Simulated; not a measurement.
The calculation used DFT PBE, scalar-relativistic, plane waves, PAW. All cells share a 420 eV cutoff and Γ-centred k meshes spaced at most about 0.3 Å⁻¹ (about 0.25 or finer for metals, 2π included). No spin polarisation.

Temperature and zero-point effects are left out.

Compare these two cells of CaHg, each relaxed at this level.

A.

```yaml
crystal:
  lattice:
    - [0.00000, 3.69815, 3.69815]
    - [3.69815, 0.00000, 3.69815]
    - [3.69815, 3.69815, 0.00000]
  atoms:
    - { symbol: Ca, position: [0.00000, 0.00000, 0.00000] }
    - { symbol: Ca, position: [0.25000, 0.25000, 0.25000] }
    - { symbol: Hg, position: [0.50000, 0.50000, 0.50000] }
    - { symbol: Hg, position: [0.75000, 0.75000, 0.75000] }
```

B.

```yaml
crystal:
  lattice:
    - [0.00000, 3.16600, 3.16600]
    - [3.16600, 0.00000, 3.16600]
    - [3.16600, 3.16600, 0.00000]
  atoms:
    - { symbol: Ca, position: [0.50000, 0.50000, 0.50000] }
    - { symbol: Hg, position: [0.00000, 0.00000, 0.00000] }
```

**Question.** Which form is favoured at zero pressure, and by what margin per atom?

**Answer.** B is lower, by 93 meV/atom. A has the NaTl (B32) type, space group Fd-3m (No. 227), 25.3 Å³/atom and no gap on its mesh; B has the rock salt type, space group Fm-3m (No. 225), 31.7 Å³/atom and no gap. Counting all near atoms (those within 1.25 times the shortest distance at each site; a plus sign parts nearer from farther groups), A has Ca 8+6, Hg 8+6 and B has Ca 6, Hg 6. The lower one is the more open, so pressure narrows the difference. In A, around Ca lie 4 Hg at 3.20 Å, 4 Ca at 3.20 Å and 6 Hg at 3.70 Å; Hg has 4 Hg at 3.20 Å, 4 Ca at 3.20 Å and 6 Ca at 3.70 Å. In B, Ca is surrounded by 6 Hg at 3.17 Å; Hg has 6 Ca at 3.17 Å. Both come from invented guesses. The lowest form computed isn't among them: it has the caesium chloride type, space group Pm-3m (No. 221), 27.5 Å³/atom, is reached from a Materials Project cell and lies 134 meV/atom below the best shown.

Spin–orbit coupling, which can matter for Hg, is left out. Cells relaxed within their symmetry can be saddle points. Some structure types and database cells were kept out of the candidates from the start, so a known form may be missing.
